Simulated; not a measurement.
FeSi2, one structure, two calculations

Cell: a COD entry, its atoms then relaxed with PBE in this cell.

```cif
data_structure
_symmetry_space_group_name_H-M 'P 1'
_symmetry_Int_Tables_number 1
_cell_length_a 2.6840
_cell_length_b 2.6840
_cell_length_c 5.1280
_cell_angle_alpha 90.000
_cell_angle_beta 90.000
_cell_angle_gamma 90.000
_cell_volume 36.94
loop_
_atom_site_label
_atom_site_type_symbol
_atom_site_fract_x
_atom_site_fract_y
_atom_site_fract_z
_atom_site_occupancy
Fe1 Fe 0.00000 0.00000 0.00000 1
Si2 Si 0.50000 0.50000 0.27293 1
Si3 Si 0.50000 0.50000 0.72707 1
```

Sites (sets of like atoms) are named by element and the number of their first atom in this list.

First run. All values are calculated (DFT, PBE, plane waves and PAW, scalar-relativistic, collinear spin, 420 eV cutoff, Γ-centred 17×17×9 k-points, Fermi–Dirac smearing 0.05 eV), not measured. Start moments as typed (μB): 3 on each Fe, none on the rest.

| site | atom | V_zz (10²¹ V/m²) | η |
| --- | --- | --- | --- |
| Fe | 1 | -4.11 | 0.00 |
| Si | 2 | -2.88 | 0.00 |

Second run. The same atoms and settings, except that the functional is LDA.

Problem. Given the first result, estimate the second.

Solution. 

```tsv
site	atom	V_zz	η	change of V_zz
Fe	1	-3.87	0.00	+0.24
Si	2	-2.88	0.00	0.00
```

The largest change of V_zz is on Fe, from -4.11 to -3.87. In per cent, |V_zz| changes by -6 on Fe, 0 on Si (all sites that start above 2).

The run finds no gap above 0.1 eV (a metal, or nearly one), so the gradients can move by 10 % or more with the k-mesh. The start moments die out, and the run ends without spin.
For the first run: With these PAW files V_zz is typically within 2 to 3 % of all-electron values, but misses above 10 % occur on Fe.
For the second run: At this cell the LDA pressure is -6 GPa, so with LDA the cell would shrink if it were relaxed. The largest force is 0.4 eV/Å, so the atoms aren't at the calculated equilibrium and relaxing them would move these values.

Time and hardware: of two timed runs behind this (inputs of 3 atoms), the shorter took 5.4 s of wall time and the longer 12 s, on 4 threads of Intel Xeon 6975P-C (Granite Rapids). Launch command: `dft run input.yaml --threads 4 --pin off --max-ram 8192MiB --backend cpu --events-out ev --progress --plain --runs-dir out`. The hosts were shared, so the times are rough. The program was a development build.
